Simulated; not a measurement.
## AgBr: the effect of functional

The system is AgBr.

```
CELL_PARAMETERS angstrom
0.00000 2.90792 2.90792
2.90792 0.00000 2.90792
2.90792 2.90792 0.00000
ATOMIC_POSITIONS crystal
Ag 0.00000 0.00000 0.00000
Br 0.50000 0.50000 0.50000
```

The cell isn't the ideal one: volume scaled by 1.04.

Alike in all runs:

```yaml
Program: an electronic-structure code
Task: single point
Potentials_or_basis: all-electron LAPW, scalar-relativistic
Cutoff: 207 eV (chosen from the basis error)
Basis_error_allowed: 0.001 eV/atom
k_mesh: 8 × 8 × 8
Occupations: fermi-dirac, width 0.05 eV
Spin: no spin polarisation
```

```csv
functional,gap on the mesh (eV),pressure (GPa)
LDA,0.39,-5.6
PBEsol,?,?
r2SCAN,1.30,-0.7
```

Question: What does the run with functional PBEsol give?

Answer: gap on the mesh 0.52 eV; pressure -3.2 GPa.

A k mesh can miss the band edges.

Runs at the PBE level aren't shown here.

Timing: 3 timed runs behind this (inputs of 2 atoms) took 7.5 to 11 s of wall time each, on one thread of AMD EPYC 7R13 (Zen 3). The hosts were shared with other jobs. The program was a development build.
